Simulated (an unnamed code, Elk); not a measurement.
## Density of states of NaLuS₂

```cif
data_structure
_symmetry_space_group_name_H-M 'R-3m:H'
_symmetry_Int_Tables_number 166
_cell_length_a 3.8909
_cell_length_b 3.8909
_cell_length_c 19.8500
_cell_angle_alpha 90.000
_cell_angle_beta 90.000
_cell_angle_gamma 120.000
_cell_volume 260.25
loop_
_atom_site_label
_atom_site_type_symbol
_atom_site_symmetry_multiplicity
_atom_site_Wyckoff_symbol
_atom_site_fract_x
_atom_site_fract_y
_atom_site_fract_z
_atom_site_occupancy
Na1 Na 3 a 0.00000 0.00000 0.00000 1
Lu1 Lu 3 b 0.33333 0.66667 0.16667 1
S1 S 6 c 0.00000 0.00000 0.24146 1
```

The runs use the primitive cell with vectors (1.945, 1.123, 6.617), (-1.945, 1.123, 6.617), (0.000, -2.246, 6.617) Å, to which the k mesh refers.

Symmetry: R-3m, No. 166, trigonal system. The conventional cell has a = 3.891 Å, b = 3.891 Å, c = 19.850 Å, α = 90.00°, β = 90.00°, γ = 120.00°. Na (site symmetry -3m) is surrounded by 6 S at 2.89 Å. Lu (site symmetry -3m) has 6 S at 2.69 Å as nearest neighbours. S (site symmetry 3m) is surrounded by 3 Lu at 2.69 Å and 3 Na at 2.89 Å.

Structure: COD 2019541, as refined from experiment and not relaxed.

No spin–orbit coupling, which matters for the heavy atoms here.

These are results of Elk 11.2.3 with local patches, DFT, PBE, all-electron APW+lo, Dirac cores, scalar-relativistic bands, not measurements.

The runs use a Γ-centred 7×7×7 k mesh, Fermi–Dirac smearing of 0.0272 eV, R·Kmax = 8 on the mean sphere radius, lmax = 10, no spin polarisation; Elk's stock basis has no local orbital for empty d or f shells, so empty levels can lie too high; the unnamed code's LAPW agrees with Elk's plain run of this crystal within 0.15 eV in the gap (where the two part, Elk's levels and gaps are left out).

States per eV and cell, averaged over 0.4 eV, from -12.1 to 7.0 eV, with energies (bin centres) from the valence-band top; empty bins are left out. The partial columns, the largest 5 alone, are parts inside the muffin-tin spheres by angular momentum, or the part between the spheres (interstitial), summed over atoms of an element.

```
E (eV)  total   Lu f  interstitial   S p  Lu d   S s
 -12.0   0.19   0.00          0.06  0.00  0.00  0.12
 -11.6   1.08   0.00          0.34  0.00  0.00  0.70
 -11.3   4.39   0.01          1.21  0.01  0.05  3.02
 -10.9   4.72   0.01          1.26  0.00  0.06  3.30
 -10.5   0.00   0.00          0.00  0.00  0.00  0.00
  -3.9  16.54  15.71          0.46  0.29  0.02  0.01
  -3.5  21.17  19.54          0.88  0.57  0.05  0.02
  -3.2   3.01   0.40          1.33  0.95  0.10  0.04
  -2.8   3.20   0.10          1.57  1.20  0.13  0.03
  -2.4   3.00   0.05          1.44  1.20  0.17  0.02
  -2.0   3.88   0.06          1.68  1.69  0.33  0.01
  -1.6   5.37   0.08          2.22  2.48  0.46  0.01
  -1.2   4.73   0.10          1.94  2.32  0.22  0.02
  -0.8   4.06   0.10          1.63  2.10  0.11  0.01
  -0.5   2.01   0.06          0.77  1.10  0.04  0.00
  -0.1   0.49   0.02          0.18  0.28  0.01  0.00
   2.2   0.02   0.00          0.01  0.00  0.01  0.00
   2.6   0.46   0.00          0.23  0.03  0.16  0.00
   3.0   1.62   0.01          0.80  0.10  0.62  0.01
   3.4   2.21   0.01          1.04  0.13  0.89  0.01
   3.8   1.16   0.01          0.51  0.06  0.51  0.01
   4.2   1.86   0.01          0.81  0.09  0.81  0.03
   4.5   2.60   0.02          1.16  0.15  1.03  0.06
   4.9   2.74   0.01          1.20  0.15  1.04  0.09
   5.3   3.65   0.02          1.52  0.19  1.45  0.11
   5.7   3.45   0.02          1.44  0.15  1.41  0.10
   6.1   3.10   0.02          1.34  0.18  1.16  0.10
   6.5   3.39   0.02          1.54  0.26  1.12  0.11
   6.9   3.62   0.02          1.72  0.32  0.97  0.10
```

**Question.** Which of the resolved shells contributes most in the top eV of the valence band?

**Answer.** S p, with 53 % of all states there; Lu f follows with 3 %.

**Question.** Where is the centre of the filled Lu f states between -14 eV and the top of the filled states?

**Answer.** -3.68 eV from the valence-band top.

Wall time of the runs with 4 atoms in the input: unnamed code, 66 s. They ran on one thread (processor not recorded). The unnamed code was a development build.
